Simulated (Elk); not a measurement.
## Doping TiPt through the nuclear charge of Ti

The nuclei carry fractional charges, and the cell as many electrons: an alchemical model of alloying.

The cell is held:

```
cell (Å)
  3.1920 0.0000 0.0000
  0.0000 3.1920 0.0000
  0.0000 0.0000 3.1920
atom  nuclear charge  fractional position
  1  22.00  0.5000 0.5000 0.5000
  2  78.00  0.0000 0.0000 0.0000
```

The cell is entry 1523470 of the Crystallography Open Database, unrelaxed.

Level of theory: DFT with PBE, scalar-relativistic, in Elk 11.2.3 (with local patches); a Γ-centred 10×10×10 k mesh, Fermi–Dirac smearing of 0.054 eV, R·Kmax = 7.5, lmax = 8, sphere radii Ti 2.29, Pt 2.67 bohr, no spin polarisation. all-electron APW+lo with Dirac cores.

Spin–orbit coupling is left out of the bands (the Dirac cores keep it), which matters for the heavy atoms. Elk's basis wasn't converged run by run.

Atom 1 changes charge, and the electrons follow. A fractional atom takes the basis of the next heavier element. The Pt 5s level counts as depth below the Fermi level (valence top where gapped). N(EF) comes from the interpolated density of states, gaps from the mesh and a band path.

```
                              charges  gap (eV)  N(EF), interpolated DOS (states/eV/atom)  sphere electrons − Z, atom 1  interstitial electrons  Pt 5s (eV)
                        21.90 (Sc–Ti)      0.00                                      1.38                        -1.970                   2.794       98.80
                        21.95 (Sc–Ti)      0.00                                      1.44                        -1.967                   2.796       98.80
                           22.00 (Ti)      0.00                                      1.50                        -1.964                   2.798       98.79
                         22.30 (Ti–V)      0.00                                      1.90                        -1.938                   2.803       98.75
                         22.49 (Ti–V)      0.00                                      2.08                        -1.919                   2.801       98.71
host + 0.49 e on a uniform background      0.00                                      1.68                        -1.807                   2.951           ?
```

Problem. Fill in "Pt 5s (eV)" for the row "host + 0.49 e on a uniform background".

Solution. 98.99.

Problem. Test the rigid-band picture on the row 21.95 (Sc–Ti).

Solution. It removes 0.05 electrons a cell. With a mean N(EF) of 2.94 states/eV a cell, rigid bands would move the Fermi level by -0.02 eV. The Pt 5s level deepens by +0.01 eV. The two needn't agree, since the added charge also shifts the potential at the watched atom.

Time and hardware: 6 timed runs behind this (inputs of 2 atoms) needed 26 to 27 s of wall time each (median 27 s), on one thread of Arm Neoverse V2. Launch command: `OMP_NUM_THREADS=1 elk`. The machines were shared with other jobs, which can slow a run.
